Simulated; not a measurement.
MnPt, 2 atoms in the cell. The structure is tetragonal, space group P4/mmm (No. 123). The conventional cell has a = 2.830 Å, b = 2.830 Å, c = 3.660 Å, α = 90.00°, β = 90.00°, γ = 90.00°. Pt (site symmetry 4/mmm) has 8 Mn at 2.71 Å and 4 Pt at 2.83 Å as nearest neighbours. Mn (site symmetry 4/mmm) has 8 Pt at 2.71 Å and 4 Mn at 2.83 Å as nearest neighbours. 

| Quantity | Value |
| --- | --- |
| Program | unnamed code |
| Task | single point |
| Functional | HSE06 |
| Potentials or basis | built-in PAW |
| Cutoff | 420 eV (not typed: the program's choice for these potentials) |
| k mesh | 4 × 4 × 3 |
| Occupations | fermi-dirac, width 0.05 eV |
| Spin | non-collinear spin, ferromagnetic start, spin-orbit coupling |
| Starting moments | [[0.0, 0.0, 0.0], [0.0, 0.0, 4.0]] μB |

Potentials or basis: built-in PAW.

Run with:

```console
$ dft run input.yaml --threads 2 --pin off --max-ram 5632MiB --backend cpu --events-out ev --progress --plain --runs-dir out
```

Hardware: 2 threads of Arm Neoverse V2, with other jobs on the host.

Problem. Estimate the wall time of this run.

Solution. Wall time 84 s on 2 threads of Arm Neoverse V2, with other jobs on the host, peak memory 0.83 GiB. Counts: scf iterations 42, plane waves 545, k points 12, bands 42.
